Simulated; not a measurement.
Working through a convergence test of the k-point mesh of TiGa, space group P4/mmm

Computed with the program's Python interface.

Notebook, run cell by cell (the value of a cell's last expression is shown):

**Cell 1**
```python
import dft as az
from pymatgen.core import Lattice, Structure
from pymatgen.io.ase import AseAtomsAdaptor
```

**Cell 2**
```python
pmg_structure = Structure(
    Lattice([[2.79596, 0.0, 0.0], [0.0, 2.79596, 0.0], [0.0, 0.0, 3.95289]]),
    ["Ti", "Ga"],
    [
        [0.5, 0.5, 0.5],
        [0.0, 0.0, 0.0],
    ],
)
system = az.Crystal.from_ase(AseAtomsAdaptor.get_atoms(pmg_structure))

[site.symbol for site in system.resolved().sites]
```
Output:
```text
['Ti', 'Ga']
```

**Cell 3**
```python
base = (
    system.calculation()
    .functional(az.Functional.PBESOL)
    .pseudopotentials("paw")
    .occupations(az.OccupationsMethod.FERMI_DIRAC, width=0.05)
    .stress()
)
```

**Cell 4**
```python
rows = []
for value in [(3, 3, 2), (4, 4, 3), (5, 5, 4), (6, 6, 5), (8, 8, 6), (10, 10, 7)]:
    rep = base.kpoints(*value).run(threads=1, pin="off").report
    rows.append((value, rep["free_energy_ev"] / len(rep["lattice"]["sites"]), rep["n_iterations"], sum(rep["stress_gpa"][i][i] for i in range(3)) / 3, rep["n_kpoints"]))

print("        mesh   F/atom (eV)    iterations       P (GPa)      k-points")
for row in rows:
    print(f"{str(row[0]):>12s}  {row[1]:12.5f}  {row[2]:12d}  {row[3]:12.3f}  {row[4]:12d}")
```
Output:
```text
DeckWarning: basis.ecutwfc = 420 eV, auto-derived from the records' recommended cutoffs: set by Ti (normal level)
        mesh   F/atom (eV)    iterations       P (GPa)      k-points
   (3, 3, 2)   -3109.03598             7        -4.250             6
   (4, 4, 3)   -3109.03599             6        -3.048            12
   (5, 5, 4)   -3109.04861             6        -2.718            18
   (6, 6, 5)   -3109.07714             6        -2.368            30
   (8, 8, 6)   -3109.07459             6        -2.695            60
 (10, 10, 7)   -3109.07990             6        -2.751            84
```

**Cell 5**
```python
# the last row is the reference
for row in rows[:-1]:
    shift = 1000 * (row[1] - rows[-1][1])
    print(f"{row[0]}: {shift:+.2f} meV/atom" + ("  (within 5 meV)" if abs(shift) < 5 else ""))
```
Output:
```text
(3, 3, 2): +43.92 meV/atom
(4, 4, 3): +43.91 meV/atom
(5, 5, 4): +31.29 meV/atom
(6, 6, 5): +2.76 meV/atom  (within 5 meV)
(8, 8, 6): +5.32 meV/atom
```

The run is spin-unpolarised. Pressure is positive in compression. A row within the bound is followed by one outside it, so the series isn't shown to be converged. The structure comes from a database of computed cells and needn't be a stable or known phase. Warnings are shown shortened and without file and line. Shifts are counted from the finest mesh, which is itself no proven limit. Timing: 4.8 s on 1 thread of Intel(R) Xeon(R) Gold 6455B (Sapphire Rapids), on a shared host, peak memory 0.49 GiB.
